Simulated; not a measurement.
# LuN, vacancy hop by nudged elastic band

input.yaml:

```yaml
crystal:
  lattice:
    - [0.0, 4.815422, 4.815422]
    - [4.815422, 0.0, 4.815422]
    - [4.815422, 4.815422, 0.0]
  atoms:
    - { symbol: "N", position: [0.24707888, 0.24712255, 0.25494885] }
    - { symbol: Lu, position: [0.00636681, 0.00431572, 0.49688019] }
    - { symbol: "N", position: [0.24897907, 0.25172032, 0.74957548] }
    - { symbol: Lu, position: [-0.00200145, 0.50111465, 0.0016833] }
    - { symbol: "N", position: [0.2526971, 0.74613653, 0.24699258] }
    - { symbol: Lu, position: [-0.00025243, 0.49909508, 0.49791515] }
    - { symbol: "N", position: [0.25007143, 0.74996386, 0.74981778] }
    - { symbol: Lu, position: [0.49928914, 0.00223696, 0.00432784] }
    - { symbol: "N", position: [0.75217667, 0.24638639, 0.25096447] }
    - { symbol: Lu, position: [0.50453433, -0.00534006, 0.50113562] }
    - { symbol: "N", position: [0.75273842, 0.24211625, 0.74964624] }
    - { symbol: Lu, position: [0.49855009, 0.50178844, 0.00475352] }
    - { symbol: "N", position: [0.75360828, 0.74360215, 0.24810932] }
    - { symbol: Lu, position: [0.495472, 0.50315947, 0.49987008] }
    - { symbol: "N", position: [0.75052728, 0.75571113, 0.74871324] }
kpoints:
  mp_grid: { grid: [3, 3, 3] }
magnetization:
  spin_polarized: false
scf:
  occupations: { method: fermi_dirac, width: 0.1 }
hamiltonian:
  pseudopotentials: { kind: paw }
  xc: pbe
basis:
  ecutwfc: 420
neb:
  images: 3
  relax_end_points: true
  climbing: true
  f_tol: 0.05
  max_iterations: 40
  order_check: false
  final_atoms:
    - { symbol: "N", position: [0.24707888, 0.24712255, 0.25494885] }
    - { symbol: Lu, position: [0.00636681, 0.00431572, 0.49688019] }
    - { symbol: "N", position: [0.24897907, 0.25172032, 0.74957548] }
    - { symbol: Lu, position: [-0.00200145, 0.50111465, 0.0016833] }
    - { symbol: "N", position: [0.2526971, 0.74613653, 0.24699258] }
    - { symbol: Lu, position: [-0.00025243, 0.49909508, 0.49791515] }
    - { symbol: "N", position: [0.25007143, 0.74996386, 0.74981778] }
    - { symbol: Lu, position: [0.49928914, 0.00223696, 0.00432784] }
    - { symbol: "N", position: [0.75217667, 0.24638639, 0.25096447] }
    - { symbol: Lu, position: [0.99402931, -0.00084693, 0.00261286] }
    - { symbol: "N", position: [0.75273842, 0.24211625, 0.74964624] }
    - { symbol: Lu, position: [0.49855009, 0.50178844, 0.00475352] }
    - { symbol: "N", position: [0.75360828, 0.74360215, 0.24810932] }
    - { symbol: Lu, position: [0.495472, 0.50315947, 0.49987008] }
    - { symbol: "N", position: [0.75052728, 0.75571113, 0.74871324] }
```

Run with:

```bash
dft run input.yaml --threads 4 --pin off --max-ram 8192MiB --backend cpu --events-out ev --progress --plain --runs-dir out
```

Origin of the cell: a database entry, scaled a little.

The cell is 2×2×2 cells of LuN with one Lu taken out; atom 10 (Lu) hops into the empty site, 3.36 Å away before the end points are relaxed. All atoms were shaken by about 0.02 Å first.

Output (shortened):

```
SCF iter   1: F=—  HF=-106217.653161 eV  Δρ=2.97e-3  dr2=3.06e-2  defer=122
SCF iter   2: F=—  HF=-106217.630727 eV  Δρ=2.34e-3  dr2=8.43e-3  defer=141
SCF iter   3: F=—  HF=-106217.627267 eV  Δρ=1.12e-3  dr2=2.10e-3  defer=141
[… 3 lines left out …]
SCF iter   7: F=—  HF=-106217.625092 eV  Δρ=1.47e-5  dr2=6.30e-7  defer=141
SCF iter   8: F=—  HF=-106217.625092 eV  Δρ=6.40e-6  dr2=1.03e-7  defer=141
SCF iter   9: F=-106217.625092 eV  HF=-106217.625092 eV  Δρ=2.18e-6  dr2=1.49e-8
NEB iter   1: max|band force component| = 4.933e0 eV/Å  barrier→ = 6.2192 eV  barrier← = 6.2193 eV  Δτ_max = 0.1942 Å  (51 SCF iters)
NEB iter   2: max|band force component| = 1.513e0 eV/Å  barrier→ = 3.3809 eV  barrier← = 3.3809 eV  Δτ_max = 0.0898 Å  (34 SCF iters)
NEB iter   3: max|band force component| = 7.584e-1 eV/Å  barrier→ = 2.8778 eV  barrier← = 2.8778 eV  Δτ_max = 0.0611 Å  (29 SCF iters)
NEB iter   4: max|band force component| = 1.753e-1 eV/Å  barrier→ = 2.7649 eV  barrier← = 2.7649 eV  CI = image 2  Δτ_max = 0.0083 Å  (29 SCF iters)
NEB iter   5: max|band force component| = 3.818e-2 eV/Å  barrier→ = 2.7607 eV  barrier← = 2.7607 eV  CI = image 2  Δτ_max = 0.0000 Å  (25 SCF iters)
--- NEB band (5 images, 5 band iterations, 168 SCF iterations, 60 more in tests of the images' electronic states and relaxations of end points) ---
  forward barrier  = 2.760721 eV
  backward barrier = 2.760730 eV
  lagrangian_above_aufbau_ev (what the smearing adds, to first order; not taken off the barriers): saddle image -0.204984 eV, end points -0.100769 and -0.100800 eV
  climbing image's point = of an order that was not read
  energies are F+E_penalty+E_count in eV, relative to image 0
  image     s (Å)  Δ vs image 0  max|band force component| (eV/Å)
      0    0.0000      0.000000                                 —
      1    0.9231      1.106198                          3.818e-2
  *   2    1.8463      2.760721                          1.495e-2
      3    2.7698      1.105242                          3.742e-2
      4    3.6932     -0.000009                                 —
```

The converged band:

```tsv
image	path over all atoms (Å)	ΔF (eV)	Lu x	y	z (Å)
0	0.00	0.000	2.41	4.82	2.41
1	0.92	1.106	1.84	4.82	2.97
2	1.85	2.761	1.20	4.82	3.61
3	2.77	1.105	0.56	4.82	4.25
4	3.69	0.000	0.00	4.82	4.81
```

Relaxed start, forces in eV/Å:

```xyz
15
Lattice="0.000 4.815 4.815 4.815 0.000 4.815 4.815 4.815 0.000" Properties=species:S:1:pos:R:3:forces:R:3 pbc="T T T" image=0
N     2.406    2.413    2.407    0.001   -0.001   -0.001
Lu    2.405    2.412    0.000    0.001    0.001    0.000
N     4.814    4.820    2.558   -0.001    0.003   -0.001
Lu    2.406    0.005    2.407   -0.001   -0.002    0.000
N     4.814    2.563    4.815    0.000   -0.001    0.003
Lu    4.814    2.413    2.407   -0.001   -0.001    0.001
N     7.071    4.820    4.815    0.001   -0.001    0.002
Lu   -0.002    2.413    2.408   -0.001   -0.002   -0.002
N     2.556    4.820    4.815   -0.001    0.002   -0.001
Lu    2.406    4.820    2.408    0.001    0.001   -0.002
N     4.814    7.077    4.815    0.000    0.003   -0.002
Lu    2.407    2.412    4.815   -0.002    0.001   -0.001
N     4.813    4.821    7.072    0.002   -0.003    0.004
Lu    4.814    4.820    4.815   -0.001   -0.001   -0.002
N     7.221    7.228    7.223    0.002    0.002    0.002
```

Highest image (2), forces in eV/Å:

```xyz
15
Lattice="0.000 4.815 4.815 4.815 0.000 4.815 4.815 4.815 0.000" Properties=species:S:1:pos:R:3:forces:R:3 pbc="T T T" image=2
N     2.328    2.444    2.485   -0.001   -0.003    0.001
Lu    2.479    2.638    0.071    0.012   -0.010    0.011
N     4.974    4.819    2.566   -0.015    0.000   -0.015
Lu    2.392    0.003    2.421    0.007    0.000   -0.007
N     4.894    2.379    4.735    0.001    0.003   -0.001
Lu    4.742    2.638    2.334   -0.011   -0.010   -0.011
N     7.063    4.819    4.655    0.015    0.000    0.015
Lu   -0.073    2.184    2.334   -0.012    0.010   -0.012
N     2.652    4.819    5.060    0.006    0.000    0.005
Lu    1.203    4.819    3.610    0.000    0.000    0.000
N     4.894    7.259    4.735    0.001   -0.003   -0.001
Lu    2.479    2.184    4.886    0.011    0.010    0.011
N     4.569    4.819    6.976   -0.005    0.000   -0.005
Lu    4.829    4.819    4.799   -0.007    0.000    0.007
N     7.143    7.194    7.301   -0.001    0.003    0.001
```

Relaxed end, forces in eV/Å:

```xyz
15
Lattice="0.000 4.815 4.815 4.815 0.000 4.815 4.815 4.815 0.000" Properties=species:S:1:pos:R:3:forces:R:3 pbc="T T T" image=4
N     2.408    2.259    2.405    0.000    0.000    0.000
Lu    2.408    2.410   -0.002    0.000    0.000    0.000
N     4.966    4.817    2.405    0.000    0.000    0.000
Lu    2.408    0.002    2.405    0.000    0.000    0.000
N     4.816    2.410    4.813    0.000    0.000    0.000
Lu    4.816    2.410    2.405    0.000    0.000    0.000
N     7.223    4.817    4.663    0.000    0.000    0.000
Lu    0.000    2.410    2.405    0.000    0.000    0.000
N     2.408    4.817    4.964    0.000    0.000    0.000
Lu    0.000    4.817    4.813    0.000    0.000    0.000
N     4.816    7.225    4.813    0.000    0.000    0.000
Lu    2.408    2.410    4.813    0.000    0.000    0.000
N     4.665    4.817    7.221    0.000    0.000    0.000
Lu    4.815    4.817    4.813    0.000    0.000    0.000
N     7.223    7.376    7.221    0.000    0.000    0.000
```

Barrier of this path: 2.76 eV forwards, 2.76 eV backwards, after 5 band iterations.

Caveats: no moments, though an odd count or open d shells may carry them; no spin-orbit coupling, though heavy elements are present; the k mesh is coarse if the cell is a metal; a small cell with a neutral vacancy and no spin, whose shape can make like sites unlike; the cell is held at a rescaled volume, and strain moves barriers; the hop was drawn among near neighbours and need not be the easiest path; few images and a loose tolerance, and neither the top nor the ends were tested for their order.

The run took 9.7 min on 4 threads of Arm Neoverse V1 (shared host), peak memory 1.9 GiB, from the program's own first density.
